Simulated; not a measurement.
Crystal: Hf3Ge.

```
CELL_PARAMETERS angstrom
-2.09397 2.09397 4.63807
2.09397 -2.09397 4.63807
2.09397 2.09397 -4.63807
ATOMIC_POSITIONS crystal
Hf 0.50000 0.50000 0.00000
Hf 0.25000 0.75000 0.50000
Hf 0.75000 0.25000 0.50000
Ge 0.00000 0.00000 0.00000
```

The cell comes from a database or a generator and needn't be the stable form of this composition.

Base run:

| Quantity | Value |
| --- | --- |
| Program | unnamed code |
| Functional | r2SCAN |
| Potentials or basis | all-electron LAPW, scalar-relativistic |
| Cutoff | 227 eV |
| Density cutoff | 907 eV |
| Basis error allowed | 0.002 eV/atom |
| k mesh | 9 × 9 × 9 |
| Occupations | fermi-dirac, width 0.05 eV |
| Spin | no spin polarisation |

Its results: pressure -1.7 GPa.

**Question.** After a change of settings the same cell gave: pressure -8.3 GPa. Which change was it?
A. functional from r2SCAN to LDA
B. functional from r2SCAN to PBEsol; basis error allowed from 0.002 eV/atom to 0.001 eV/atom
C. functional from r2SCAN to PBEsol

**Answer.** A.

Not every run made on this cell is shown here.

Wall times with 4 atoms in the input: PBEsol single point, 70 s; PBEsol band structure, 86 s; LDA band structure, 89 s; r2SCAN band structure, 1.7 min. They ran on 2 threads of Arm Neoverse V2. This isn't a like-for-like benchmark. The hosts were shared with other jobs. The program was a development build.
